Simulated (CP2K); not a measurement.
# GaN (F-43m) in CP2K: notebook

The runs below take GaN through single point, equation of state, with PBEsol.

All numbers are computed with CP2K 2026.2; they aren't measurements. Logs are shortened: lines on timing, memory, paths and dates and some standing lists are left out, and cuts for length are marked.

## (1) The crystal as given

Symmetry: F-43m, No. 216, cubic system. Conventional cell: a = 4.507 Å, b = 4.507 Å, c = 4.507 Å, α = 90.00°, β = 90.00°, γ = 90.00°. Ga (site symmetry -43m) has 4 N at 1.95 Å as nearest neighbours. Around N (site symmetry -43m) lie 4 Ga at 1.95 Å.

The cell is a database's computed one.

## (2) Single point, PBEsol, 11.44 Å³/atom

The input, gan_eos.inp:

```
&GLOBAL
  PROJECT gan_eos
  RUN_TYPE ENERGY_FORCE
  PRINT_LEVEL LOW
&END GLOBAL
&FORCE_EVAL
  METHOD QS
  STRESS_TENSOR ANALYTICAL
  &DFT
    BASIS_SET_FILE_NAME BASIS_MOLOPT_UZH
    POTENTIAL_FILE_NAME POTENTIAL_UZH
    &MGRID
      CUTOFF 450
      REL_CUTOFF 60
      NGRIDS 5
    &END MGRID
    &QS
      METHOD GPW
      EPS_DEFAULT 1.0E-9
    &END QS
    &KPOINTS
      SCHEME MONKHORST-PACK 10 10 10
      GAMMA_CENTERED T
      SYMMETRY T
      SYMMETRY_BACKEND SPGLIB
    &END KPOINTS
    &SCF
      SCF_GUESS ATOMIC
      EPS_SCF 1.0E-6
      MAX_SCF 100
      ADDED_MOS 10
      CHOLESKY OFF
      EPS_EIGVAL 1.0E-7
      &DIAGONALIZATION ON
        ALGORITHM STANDARD
      &END DIAGONALIZATION
      &MIXING ON
        METHOD BROYDEN_MIXING
        ALPHA 0.4
        BETA 1.5
        NBUFFER 8
      &END MIXING
      &SMEAR ON
        METHOD FERMI_DIRAC
        ELECTRONIC_TEMPERATURE [K] 580.226
      &END SMEAR
    &END SCF
    &XC
      &XC_FUNCTIONAL
        &GGA_X_PBE_SOL
        &END GGA_X_PBE_SOL
        &GGA_C_PBE_SOL
        &END GGA_C_PBE_SOL
      &END XC_FUNCTIONAL
    &END XC
    &PRINT
      &KPOINTS ON
      &END KPOINTS
      &MULLIKEN ON
      &END MULLIKEN
      &MO ON
        ENERGIES T
        OCCUPATION_NUMBERS T
        &EACH
          QS_SCF 0
        &END EACH
        ADD_LAST NUMERIC
      &END MO
    &END PRINT
  &END DFT
  &SUBSYS
    &CELL
      ABC 3.1869311219 3.1869311219 3.1869311220
      ALPHA_BETA_GAMMA 59.9999999991 59.9999999995 59.9999999994
      PERIODIC XYZ
    &END CELL
    &COORD
      SCALED
      Ga  0.0000000000 0.0000000000 0.0000000000
      N   0.2500000000 0.2500000000 0.2500000000
    &END COORD
    &KIND Ga
      BASIS_SET TZVP-MOLOPT-PBE-GTH-q13
      POTENTIAL GTH-PBE-q13
    &END KIND
    &KIND N
      BASIS_SET TZVP-MOLOPT-PBE-GTH-q5
      POTENTIAL GTH-PBE-q5
    &END KIND
    &PRINT
      &ATOMIC_COORDINATES ON
      &END ATOMIC_COORDINATES
      &CELL ON
      &END CELL
    &END PRINT
  &END SUBSYS
  &PRINT
    &FORCES ON
    &END FORCES
    &STRESS_TENSOR ON
    &END STRESS_TENSOR
  &END PRINT
&END FORCE_EVAL
```

Potentials or basis: POTENTIAL_UZH Ga GTH-PBE-q13, N GTH-PBE-q5; TZVP-MOLOPT-PBE-GTH basis.

Command:

```console
OMP_NUM_THREADS=2 cp2k.psmp -i gan_eos.inp -o gan_eos.out
```

gan_eos.out:

```text

 CP2K| version string:                                       CP2K version 2026.2
 CP2K| Input file name                                               gan_eos.inp

 GLOBAL| Force Environment number                                              1
 GLOBAL| Basis set file name                                    BASIS_MOLOPT_UZH
 GLOBAL| Potential file name                                       POTENTIAL_UZH
 GLOBAL| MM Potential file name                                     MM_POTENTIAL
 GLOBAL| Coordinate file name                                      __STD_INPUT__
 GLOBAL| Method name                                                        CP2K
 GLOBAL| Project name                                                    gan_eos
 GLOBAL| Run type                                                   ENERGY_FORCE
 GLOBAL| FFT library                                                       FFTW3
[... 5 lines left out ...]
 GLOBAL| Global print level                                                  LOW
 GLOBAL| Total number of message passing processes                             1
 GLOBAL| Number of threads for this process                                    2
 GLOBAL| CPU model name                                                  UNKNOWN

 CELL| Volume [angstrom^3]:                                            22.887746
 CELL| Vector a [angstrom]:       3.187     0.000     0.000   |a| =     3.186931
 CELL| Vector b [angstrom]:       1.593     2.760     0.000   |b| =     3.186931
 CELL| Vector c [angstrom]:       1.593     0.920     2.602   |c| =     3.186931
 CELL| Angle (b,c), alpha [degree]:                                    60.000000
 CELL| Angle (a,c), beta  [degree]:                                    60.000000
 CELL| Angle (a,b), gamma [degree]:                                    60.000000
 CELL| Numerically orthorhombic:                                              NO
 CELL| Periodicity                                                           XYZ

 CELL_REF| Volume [angstrom^3]:                                        22.887746
 CELL_REF| Vector a [angstrom     3.187     0.000     0.000   |a| =     3.186931
 CELL_REF| Vector b [angstrom     1.593     2.760     0.000   |b| =     3.186931
 CELL_REF| Vector c [angstrom     1.593     0.920     2.602   |c| =     3.186931
 CELL_REF| Angle (b,c), alpha [degree]:                                60.000000
 CELL_REF| Angle (a,c), beta  [degree]:                                60.000000
 CELL_REF| Angle (a,b), gamma [degree]:                                60.000000
 CELL_REF| Numerically orthorhombic:                                          NO
 CELL_REF| Periodicity                                                       XYZ

[... 9 lines left out ...]

  Total number of            - Atomic kinds:                                   2
                             - Atoms:                                          2
                             - Shell sets:                                     2
                             - Shells:                                        17
                             - Primitive Cartesian functions:                 11
                             - Cartesian basis functions:                     58
                             - Spherical basis functions:                     51

  Maximum angular momentum of- Orbital basis functions:                        3
                             - Local part of the GTH pseudopotential:          2
                             - Non-local part of the GTH pseudopotential:      4

 MODULE QUICKSTEP: ATOMIC COORDINATES IN ANGSTROM

   Atom Kind Element         X             Y             Z       Z(eff)     Mass
      1    1 Ga   31      0.000000      0.000000      0.000000  13.0000  69.7230
      2    2 N     7      1.593466      0.919988      0.650530   5.0000  14.0067

 SCF PARAMETERS         Density guess:                                    ATOMIC
                        --------------------------------------------------------
                        max_scf:                                             100
                        max_scf_history:                                       0
                        max_diis:                                              4
[... 5 lines left out ...]
                        --------------------------------------------------------
                        level_shift [a.u.]:                             0.000000
                        added MOs                                        10    0
                        --------------------------------------------------------
                        Mixing method:                            BROYDEN_MIXING
[... 11 lines left out ...]
 *******************************************************************************
 BRILLOUIN| K-point scheme                                        Monkhorst-Pack
 BRILLOUIN| K-Point grid                                            10   10   10
[... 36 lines left out ...]
     4 Broy./Diag. 0.40E+00    4.1     0.02304486       -84.3996455420 -2.69E-01
     5 Broy./Diag. 0.40E+00    4.1     0.00470263       -84.3664808914  3.32E-02
     6 Broy./Diag. 0.40E+00    4.2     0.00441163       -84.3843937073 -1.79E-02
     7 Broy./Diag. 0.40E+00    4.1     0.00044197       -84.3926894930 -8.30E-03
     8 Broy./Diag. 0.40E+00    4.3     0.00054718       -84.3914481578  1.24E-03
     9 Broy./Diag. 0.40E+00    4.3     0.00013280       -84.3916059593 -1.58E-04
    10 Broy./Diag. 0.40E+00    4.8     0.00002269       -84.3919017025 -2.96E-04
    11 Broy./Diag. 0.40E+00    5.3     0.00002215       -84.3918467647  5.49E-05
    12 Broy./Diag. 0.40E+00    4.4     0.00000778       -84.3918035189  4.32E-05
    13 Broy./Diag. 0.40E+00    4.2     0.00000275       -84.3917993733  4.15E-06
    14 Broy./Diag. 0.40E+00    4.2     0.00000069       -84.3917976520  1.72E-06

  *** SCF run converged in    14 steps ***

  Electronic density on regular grids:        -17.9999996013        0.0000003987
  Core density on regular grids:               17.9999999879       -0.0000000121
  Total charge density on r-space grids:        0.0000003866
  Total charge density g-space grids:           0.0000003866

  Overlap energy of the core charge distribution:               0.00000000520085
  Self energy of the core charge distribution:               -122.14139270774831
  Core Hamiltonian energy:                                     36.52836426246831
  Hartree energy:                                              13.81796154592464
  Exchange-correlation energy:                                -12.59673075782332
  Electronic entropic energy:                                  -0.00000000003914
  Fermi energy:                                                 0.24634412118110

  Total energy:                                               -84.39179765201698
  Total energy (extrapolated to T->0):                        -84.39179765199741

 MO| EIGENVALUES AND OCCUPATION NUMBERS FOR K POINT 1
 MO|
 MO|  Index      Eigenvalue [a.u.]        Eigenvalue [eV]             Occupation
 MO|      1              -0.340432              -9.263619               2.000000
 MO|      2              -0.275175              -7.487901               2.000000
 MO|      3              -0.275175              -7.487900               2.000000
 MO|      4              -0.264960              -7.209936               2.000000
 MO|      5              -0.264960              -7.209935               2.000000
 MO|      6              -0.234855              -6.390720               2.000000
[... 11 lines left out ...]
 MO|     18               1.183795              32.212688               0.000000
 MO|     19               1.183834              32.213773               0.000000
 MO| Sum:                                                              18.000000
 MO| E(Fermi):            0.246344 a.u.          6.703364 eV
[... 314 lines left out ...]
 MO|  Index      Eigenvalue [a.u.]        Eigenvalue [eV]             Occupation
 MO|      1              -0.333157              -9.065673               2.000000
 MO|      2              -0.273891              -7.452945               2.000000
 MO|      3              -0.270097              -7.349717               2.000000
 MO|      4              -0.268008              -7.292870               2.000000
 MO|      5              -0.264004              -7.183903               2.000000
 MO|      6              -0.217012              -5.905200               2.000000
[... 11 lines left out ...]
 MO|     18               1.218961              33.169629               0.000000
 MO|     19               1.312426              35.712940               0.000000
 MO| Sum:                                                              18.000000
 MO| E(Fermi):            0.246344 a.u.          6.703364 eV
 MO| Band gap:            0.260369 a.u.          7.084992 eV

 [... the levels of further k-points ...]

 !-----------------------------------------------------------------------------!
                     Mulliken Population Analysis

 #  Atom  Element  Kind  Atomic population                           Net charge
       1     Ga       1         11.908280                              1.091720
       2     N        2          6.091720                             -1.091720
 # Total charge                             18.000000                  0.000000

 !-----------------------------------------------------------------------------!

 ENERGY| Total FORCE_EVAL ( QS ) energy [hartree]            -84.391796754584107

 FORCES| Atomic forces [hartree/bohr]
 FORCES|   Atom     x               y               z               |f|
 FORCES|      1 -8.97115691E-06 -5.25837120E-06 -3.60146988E-06   1.10046676E-05
 FORCES|      2  2.07014298E-05  1.20399405E-05  8.38293400E-06   2.53728782E-05
 FORCES| Sum     1.17302729E-05  6.78156929E-06  4.78146411E-06
 FORCES| Total atomic force                                       1.43684162E-05

 STRESS| Analytical stress tensor [bar]
 STRESS|                        x                   y                   z
 STRESS|      x        1.73002777498E+04   2.66630610746E+02   1.88626133525E+02
 STRESS|      y        2.66630610746E+02   1.69898994159E+04   1.08175531452E+02
 STRESS|      z        1.88626133525E+02   1.08175531452E+02   1.69123153997E+04
 STRESS| 1/3 Trace                                             1.70674975218E+04
 STRESS| Determinant                                           4.96903811578E+12

 STRESS| Eigenvectors and eigenvalues of the analytical stress tensor [bar]
 STRESS|                        1                   2                   3
 STRESS| Eigenvalues   1.68357203751E+04   1.68366470608E+04   1.75301251295E+04
 STRESS|      x          -0.408538739873     -0.405357275649      0.817790668265
 STRESS|      y           0.067883038346      0.879997055250      0.470103260844
 STRESS|      z           0.910213156974     -0.247569509088      0.331996004557
```

Wall time 71 s (2 threads of Arm Neoverse V1, shared host); peak memory 0.31 GiB.

What came out:

```yaml
Free_energy: -2296.4176 eV
Pressure: 1.7 GPa
Band_gap_on_the_k_mesh: 1.59 eV, direct
Mulliken_charges: Ga +1.09; N -1.09 e
```

Caveat: Mulliken charges move with the basis; the potentials were made for another functional, which shifts forces and pressure; the basis of atomic orbitals isn't converged, which shifts pressures, moduli and gaps.

## (3) Single point, PBEsol, 11.21 Å³/atom (volume scaled by 0.98)

Changes to gan_eos.inp since step 2:

```diff
@@ -11,2 +11,3 @@
     POTENTIAL_FILE_NAME POTENTIAL_UZH
+    WFN_RESTART_FILE_NAME previous-RESTART.kp
     &MGRID
@@ -27,3 +28,3 @@
     &SCF
-      SCF_GUESS ATOMIC
+      SCF_GUESS RESTART
       EPS_SCF 1.0E-6
@@ -72,4 +73,4 @@
     &CELL
-      ABC 3.1869311219 3.1869311219 3.1869311220
-      ALPHA_BETA_GAMMA 59.9999999991 59.9999999995 59.9999999994
+      ABC 3.1655416779 3.1655416780 3.1655416780
+      ALPHA_BETA_GAMMA 59.9999999989 59.9999999995 60.0000000001
       PERIODIC XYZ
```

Potentials or basis: POTENTIAL_UZH Ga GTH-PBE-q13, N GTH-PBE-q5; TZVP-MOLOPT-PBE-GTH basis.

Command:

```console
OMP_NUM_THREADS=2 cp2k.psmp -i gan_eos.inp -o gan_eos.out
```

It took 54 s on 2 threads of Arm Neoverse V1, shared host; peak memory 0.3 GiB.

Results (log left out):

```yaml
Free_energy: -2296.4070 eV
Pressure: 5.8 GPa
Band_gap_on_the_k_mesh: 1.71 eV, direct
Mulliken_charges: Ga +1.06; N -1.06 e
```

Caveat: Mulliken charges move with the basis; the potentials were made for another functional, which shifts forces and pressure; the basis of atomic orbitals isn't converged, which shifts pressures, moduli and gaps.

## (4) Single point, PBEsol, 11.67 Å³/atom (volume scaled by 1.02)

Changes to gan_eos.inp since step 3:

```diff
@@ -73,4 +73,4 @@
     &CELL
-      ABC 3.1655416779 3.1655416780 3.1655416780
-      ALPHA_BETA_GAMMA 59.9999999989 59.9999999995 60.0000000001
+      ABC 3.2080372411 3.2080372411 3.2080372412
+      ALPHA_BETA_GAMMA 59.9999999994 59.9999999998 59.9999999994
       PERIODIC XYZ
```

Command:

```console
OMP_NUM_THREADS=2 cp2k.psmp -i gan_eos.inp -o gan_eos.out
```

Wall time 55 s (2 threads of Arm Neoverse V1, shared host); peak memory 0.3 GiB.

It converged, with:

| Quantity | Value |
| --- | --- |
| Free energy | -2296.4172 eV |
| Pressure | -1.9 GPa |
| Band gap on the k mesh | 1.46 eV, direct |
| Mulliken charges | Ga +1.12; N -1.12 e |

Caveat: Mulliken charges move with the basis; the potentials were made for another functional, which shifts forces and pressure; the basis of atomic orbitals isn't converged, which shifts pressures, moduli and gaps.

## (5) Single point, PBEsol, 10.99 Å³/atom (volume scaled by 0.96)

Changes to gan_eos.inp since step 4:

```diff
@@ -73,4 +73,4 @@
     &CELL
-      ABC 3.2080372411 3.2080372411 3.2080372412
-      ALPHA_BETA_GAMMA 59.9999999994 59.9999999998 59.9999999994
+      ABC 3.1438592052 3.1438592052 3.1438592051
+      ALPHA_BETA_GAMMA 59.9999999995 59.9999999994 59.9999999998
       PERIODIC XYZ
```

Command:

```console
OMP_NUM_THREADS=2 cp2k.psmp -i gan_eos.inp -o gan_eos.out
```

Wall time 57 s (2 threads of Arm Neoverse V1, shared host); peak memory 0.31 GiB.

Results (log left out):

| Property | Result |
| --- | --- |
| Free energy | -2296.3842 eV |
| Pressure | 10.3 GPa |
| Band gap on the k mesh | 1.84 eV, direct |
| Mulliken charges | Ga +1.02; N -1.02 e |

Caveat: Mulliken charges move with the basis; the potentials were made for another functional, which shifts forces and pressure; the basis of atomic orbitals isn't converged, which shifts pressures, moduli and gaps.

## (6) Single point, PBEsol, 11.90 Å³/atom (volume scaled by 1.04)

Changes to gan_eos.inp since step 5:

```diff
@@ -73,4 +73,4 @@
     &CELL
-      ABC 3.1438592052 3.1438592052 3.1438592051
-      ALPHA_BETA_GAMMA 59.9999999995 59.9999999994 59.9999999998
+      ABC 3.2288692355 3.2288692355 3.2288692355
+      ALPHA_BETA_GAMMA 59.9999999982 59.9999999990 59.9999999989
       PERIODIC XYZ
```

Potentials or basis: POTENTIAL_UZH Ga GTH-PBE-q13, N GTH-PBE-q5; TZVP-MOLOPT-PBE-GTH basis.

Command:

```console
OMP_NUM_THREADS=2 cp2k.psmp -i gan_eos.inp -o gan_eos.out
```

Wall time 50 s (2 threads of Arm Neoverse V1, shared host); peak memory 0.3 GiB.

Results (log left out):

```
Free energy            : -2296.4069 eV
Pressure               : -5.2 GPa
Band gap on the k mesh : 1.34 eV, direct
Mulliken charges       : Ga +1.14; N -1.14 e
```

Caveat: Mulliken charges move with the basis; the potentials were made for another functional, which shifts forces and pressure; the basis of atomic orbitals isn't converged, which shifts pressures, moduli and gaps.

## (7) Single point, PBEsol, 10.76 Å³/atom (volume scaled by 0.94)

Changes to gan_eos.inp since step 6:

```diff
@@ -73,4 +73,4 @@
     &CELL
-      ABC 3.2288692355 3.2288692355 3.2288692355
-      ALPHA_BETA_GAMMA 59.9999999982 59.9999999990 59.9999999989
+      ABC 3.1218734564 3.1218734565 3.1218734565
+      ALPHA_BETA_GAMMA 59.9999999983 59.9999999992 59.9999999989
       PERIODIC XYZ
```

Command:

```console
OMP_NUM_THREADS=2 cp2k.psmp -i gan_eos.inp -o gan_eos.out
```

It took 89 s on 2 threads of Arm Neoverse V1, shared host; peak memory 0.3 GiB.

Results (log left out):

```yaml
Free_energy: -2296.3409 eV
Pressure: 15.4 GPa
Band_gap_on_the_k_mesh: 1.98 eV, direct
Mulliken_charges: Ga +0.98; N -0.98 e
```

Caveat: Mulliken charges move with the basis; the potentials were made for another functional, which shifts forces and pressure; the basis of atomic orbitals isn't converged, which shifts pressures, moduli and gaps; the run breaks the cell's symmetry a little.

## (8) Single point, PBEsol, 12.13 Å³/atom (volume scaled by 1.06)

Changes to gan_eos.inp since step 7:

```diff
@@ -73,4 +73,4 @@
     &CELL
-      ABC 3.1218734564 3.1218734565 3.1218734565
-      ALPHA_BETA_GAMMA 59.9999999983 59.9999999992 59.9999999989
+      ABC 3.2494358361 3.2494358361 3.2494358361
+      ALPHA_BETA_GAMMA 59.9999999984 59.9999999992 59.9999999990
       PERIODIC XYZ
```

Command:

```console
OMP_NUM_THREADS=2 cp2k.psmp -i gan_eos.inp -o gan_eos.out
```

Run time: 55 s. Hardware: 2 threads of Arm Neoverse V1, shared host; peak memory 0.3 GiB.

It converged, with:

```yaml
Free_energy: -2296.3878 eV
Pressure: -8.1 GPa
Band_gap_on_the_k_mesh: 1.22 eV, direct
Mulliken_charges: Ga +1.16; N -1.16 e
```

Caveat: Mulliken charges move with the basis; the potentials were made for another functional, which shifts forces and pressure; the basis of atomic orbitals isn't converged, which shifts pressures, moduli and gaps; the run breaks the cell's symmetry a little.

## (9) Equation of state, PBEsol

Potentials or basis: POTENTIAL_UZH Ga GTH-PBE-q13, N GTH-PBE-q5; TZVP-MOLOPT-PBE-GTH basis.

No new run: the results of the series are fitted here.

What came out:

```
Equilibrium volume : 11.53 Å³/atom (rough: see the caveat)
Bulk modulus       : 189 GPa (rough)
```

Energy against volume, from the lowest point:
| volume (Å³/atom) | energy (meV/atom) |
| --- | --- |
| 10.757 | 38.34 |
| 10.986 | 16.69 |
| 11.215 | 5.29 |
| 11.444 | 0.00 |
| 11.673 | 0.21 |
| 11.902 | 5.35 |
| 12.131 | 14.90 |

Caveat: the fit is doubtful: noisy points or a state that changes with volume; the potentials were made for another functional, which shifts forces and pressure; the basis of atomic orbitals isn't converged, which shifts pressures, moduli and gaps.
